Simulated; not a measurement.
## MoS2 with Se replacing S: gradients before and after relaxing the atoms

Start: a supercell of MoS2 (space group P6_3/mmc) built from a structure deposited in the COD, with all atoms left at the host's positions.

```
Mo Se S
1.0
     9.50700    0.00000    0.00000
    -4.75350    8.23330    0.00000
     0.00000    0.00000   12.32400
Mo Se S
18 1 35
Direct
  0.11111 0.22222 0.25000
  0.11111 0.55556 0.25000
  0.11111 0.88889 0.25000
  0.44444 0.22222 0.25000
  0.44444 0.55556 0.25000
  0.44444 0.88889 0.25000
  0.77778 0.22222 0.25000
  0.77778 0.55556 0.25000
  0.77778 0.88889 0.25000
  0.22222 0.11111 0.75000
  0.22222 0.44444 0.75000
  0.22222 0.77778 0.75000
  0.55556 0.11111 0.75000
  0.55556 0.44444 0.75000
  0.55556 0.77778 0.75000
  0.88889 0.11111 0.75000
  0.88889 0.44444 0.75000
  0.88889 0.77778 0.75000
  0.11111 0.22222 0.62300
  0.11111 0.55556 0.62300
  0.11111 0.88889 0.62300
  0.44444 0.22222 0.62300
  0.44444 0.55556 0.62300
  0.44444 0.88889 0.62300
  0.77778 0.22222 0.62300
  0.77778 0.55556 0.62300
  0.77778 0.88889 0.62300
  0.22222 0.11111 0.12300
  0.22222 0.44444 0.12300
  0.22222 0.77778 0.12300
  0.55556 0.11111 0.12300
  0.55556 0.44444 0.12300
  0.55556 0.77778 0.12300
  0.88889 0.11111 0.12300
  0.88889 0.44444 0.12300
  0.88889 0.77778 0.12300
  0.11111 0.22222 0.87700
  0.11111 0.55556 0.87700
  0.11111 0.88889 0.87700
  0.44444 0.22222 0.87700
  0.44444 0.55556 0.87700
  0.44444 0.88889 0.87700
  0.77778 0.22222 0.87700
  0.77778 0.55556 0.87700
  0.77778 0.88889 0.87700
  0.22222 0.11111 0.37700
  0.22222 0.44444 0.37700
  0.22222 0.77778 0.37700
  0.55556 0.11111 0.37700
  0.55556 0.44444 0.37700
  0.55556 0.77778 0.37700
  0.88889 0.11111 0.37700
  0.88889 0.44444 0.37700
  0.88889 0.77778 0.37700
```

Atoms are numbered from 1 in the order listed; like atoms form one site, named after its first atom.

Method: Kohn–Sham DFT, PBE, plane waves and PAW, scalar-relativistic, 420 eV cutoff, Γ-centred 3×3×2 k-points, Fermi–Dirac smearing 0.01 eV.

The largest force at the start is 2.9 eV/Å. Relaxing the ions at fixed cell moves them by 0.150 Å at most (atom 19, Se) and 0.024 Å rms.

```
site  atom  moved (Å)             first shell before              first shell after  V_zz before (10²¹ V/m²)  η before
 Mo1     1      0.004                  6 S at 2.41 Å                  6 S at 2.41 Å                    -7.53      0.00
 Mo2     2      0.006                  6 S at 2.41 Å             6 S at 2.40–2.41 Å                    -7.53      0.00
 Mo6     6      0.005                  6 S at 2.41 Å                  6 S at 2.41 Å                    -7.55      0.00
Mo10    10      0.020  5 S at 2.41 Å, 1 Se at 2.41 Å  5 S at 2.40 Å, 1 Se at 2.53 Å                    -8.01      0.03
Mo12    12      0.018                  6 S at 2.41 Å             6 S at 2.40–2.41 Å                    -7.53      0.02
Mo14    14      0.013                  6 S at 2.41 Å             6 S at 2.40–2.41 Å                    -7.47      0.01
  Se    19      0.150                 3 Mo at 2.41 Å                 3 Mo at 2.53 Å                   -13.11      0.00
 S37    37      0.024                 3 Mo at 2.41 Å                 3 Mo at 2.40 Å                    -5.06      0.00
 S38    38      0.011                 3 Mo at 2.41 Å            3 Mo at 2.40–2.41 Å                    -5.18      0.05
 S42    42      0.015                 3 Mo at 2.41 Å                 3 Mo at 2.41 Å                    -5.30      0.00
```

Question: How do the gradients change?

Answer: 

| site | atom | V_zz after | η after | change of V_zz |
| --- | --- | --- | --- | --- |
| Mo1 | 1 | -7.63 | 0.00 | -0.10 |
| Mo2 | 2 | -7.62 | 0.00 | -0.09 |
| Mo6 | 6 | -7.65 | 0.00 | -0.10 |
| Mo10 | 10 | -7.33 | 0.05 | +0.68 |
| Mo12 | 12 | -7.61 | 0.06 | -0.08 |
| Mo14 | 14 | -7.53 | 0.05 | -0.06 |
| Se | 19 | -8.13 | 0.00 | +4.98 |
| S37 | 37 | -5.50 | 0.00 | -0.44 |
| S38 | 38 | -5.19 | 0.06 | -0.01 |
| S42 | 42 | -5.26 | 0.00 | +0.04 |

The largest change of V_zz is on Se, from -13.11 to -8.13. In per cent, |V_zz| changes by -8 to +1 on Mo, -38 on Se, -1 to +9 on S (all sites that start above 0.5). The table leaves out 11 of the 21 sites, with |V_zz| up to 7.65; their tensors move by 0.10 at most along any direction. The statements above cover all sites. The host's own positions weren't relaxed first, so part of the change far from the defect can be the host's relaxation.

The defect repeats with the cell of 54 atoms, so it feels its images: sites between two images don't show the values beside a lone defect, and zeros or small values of η there can come from the images' arrangement. Mo and S carry a gradient in the pure host already, so the values there aren't the defect's effect alone. Without spin–orbit coupling (the program notes it for Mo) the gradients can shift by some per cent, and by up to a factor of two as the program warns.
Before: The neighbours have not yet relaxed around the defect (largest force 2.9 eV/Å), and relaxing can change the values around it severalfold.
After: The relaxation keeps the site symmetry 3m of the start, so the impurity can move only along its axis; a start off the site could end lower.

Time and hardware: of two timed runs behind this (inputs of 54 atoms), the shorter needed 34 s of wall time and the longer 2.2 min, on 4 threads of AMD EPYC 9R45 (Zen 5). Launch command: `dft run input.yaml --threads 4 --pin off --max-ram 8192MiB --backend cpu --events-out ev --progress --plain --runs-dir out`. The machines were shared, and the program was a development build.
